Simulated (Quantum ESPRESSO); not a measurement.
Runs of Quantum ESPRESSO 7.5 on TeWS. The cell holds a slab with vacuum, 6 atoms: a = 3.360 Å, b = 3.360 Å, c = 23.969 Å, α = 90.00°, β = 90.00°, γ = 120.00°. 

```tsv
level	form of the LDA correlation	gap on the mesh (eV)	moment (μB)	largest force (eV/Å)
PBEsol+U	-	none	4.37	(b)
PW91+U	-	none	4.38	2.37
LDA+U	PZ81	none	4.00	0.78
PBE+U	-	none	4.38	2.37
RPBE+U	-	none	4.38	2.57
revPBE+U	-	none	4.38	(a)
```

Alike in all rows: task single point; potentials or basis PseudoDojo 0.4 SR PBEsol stringent; spin collinear, ferromagnetic start; W d U = 7 eV; cell as given; k mesh 3 × 3 × 1; cutoff (eV) 1225; smearing gaussian 0.05 eV; the mesh is coarse, so values aren't converged.

Question: Fill in the values left out.

Answer: (a) 2.51; (b) 1.99.

Caveats: all runs use coarse meshes; the potentials were made for another functional, which shifts forces and pressure (some runs).

A k mesh can miss the band edges, and the runs leave out spin-orbit coupling on Te, W.

A gap of «none» marks a metal or a gap under the smearing width.

Cost: 6 timed runs behind this (inputs of 6 atoms) took 5.1 to 9.3 min of wall time each (median 5.2 min), on 2 MPI ranks of Arm Neoverse N1. Of these: PBE+U single point, 5.1 min; LDA+U single point, 9.3 min. The times give a sense of scale, and aren't a controlled comparison. The hosts were shared with other jobs, which can slow a run.
